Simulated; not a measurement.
Input and command of a calculation (plane waves; scalar-relativistic PAW potentials unless the input names others):

```yaml
crystal:
  lattice:
    - [4.9694239943, 0.0, -0.0805526124]
    - [0.0, 3.1771813962, 0.0]
    - [-1.9789559275, 0.0, 7.2425106977]
  atoms:
    - { symbol: Li, position: [0.2528053013, 0.5, 0.3298378241] }
    - { symbol: Li, position: [0.7471946987, 0.5, 0.6701621759] }
    - { symbol: Li, position: [0.5, 0.5, 0.0] }
    - { symbol: Sn, position: [0.2613619717, 0.0, 0.6620426006] }
    - { symbol: Sn, position: [0.7386380283, 0.0, 0.3379573994] }
    - { symbol: Sn, position: [0.0, 0.0, 0.0] }
basis:
  ecutwfc: 420
kpoints:
  mp_grid: { grid: [8, 12, 6] }
hamiltonian:
  xc: pbe
scf:
  max_iter: 50
output:
  forces: true
  eigenvalues: true
  stress: true
```

```bash
dft run input.yaml --threads 1 --pin off --max-ram 2560MiB --backend cpu --events-out ev --progress --plain --runs-dir out
```

**Question.** Will this input run?

**Answer.** The program refuses it, because of no occupation method (scf.occupations: {"method": "gaussian", "width": 0.1} → not typed). With the sound run's settings it is accepted.

Abridged log:
```
Error: YAML parse error: `scf.occupations.method` is required: fixed only where the cell keeps a band gap throughout the run, explicit beside scf.occupations.values (under evaluate: without them), else a smearing such as fermi_dirac (scf.occupations.width is optional; its entry in the input reference gives the default)
```